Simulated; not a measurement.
**Tl across functionals**

```
Tl
1.0
     3.45600    0.00000    0.00000
    -1.72800    2.99298    0.00000
     0.00000    0.00000    5.52500
Tl
2
Cartesian
  0.0000 1.9953 1.3813
  1.7280 0.9977 4.1438
```

Atoms are numbered in the order listed.

Conventional cell: a = 3.456 Å, b = 3.456 Å, c = 5.525 Å, α = 90.00°, β = 90.00°, γ = 120.00°. Around Tl (atom 1) lie 12 Tl at 3.41 to 3.46 Å.

The structure is an experimental refinement, used without relaxation.

No spin–orbit coupling, which matters for the heavy atoms here.

One fixed cell is solved with several functionals by LAPW (all electrons), scalar-relativistically. A positive pressure means that the functional wants a larger cell.

Sampling and basis: a Γ-centred 11×11×6 k mesh, Fermi–Dirac smearing of 0.05 eV, basis error target 0.5 meV/atom, no spin polarisation.

```tsv
setting	P (GPa)	lowest level at Γ above −25 eV, from the valence-band top or, without a gap, the Fermi level (eV)
PBE	3.21	-11.79
LDA	?	-11.67
PBEsol	0.00	-11.71
r²SCAN	1.89	?
```

(1) Give the missing entry: row "r²SCAN", column "lowest level at Γ above −25 eV, from the valence-band top or, without a gap, the Fermi level (eV)".

(2) Fill in "P (GPa)" for the row "LDA".

Answers

(1) -12.40.

(2) -1.77.

Time and hardware: 4 timed runs behind this (inputs of 2 atoms) took 32 to 51 s of wall time each, on one thread of Arm Neoverse V1 (where recorded). Launch command: `dft run input.yaml --threads 1 --pin off --max-ram 2048MiB --backend cpu --events-out ev --progress --plain --runs-dir out`. Some hosts were shared, and the program was a development build.
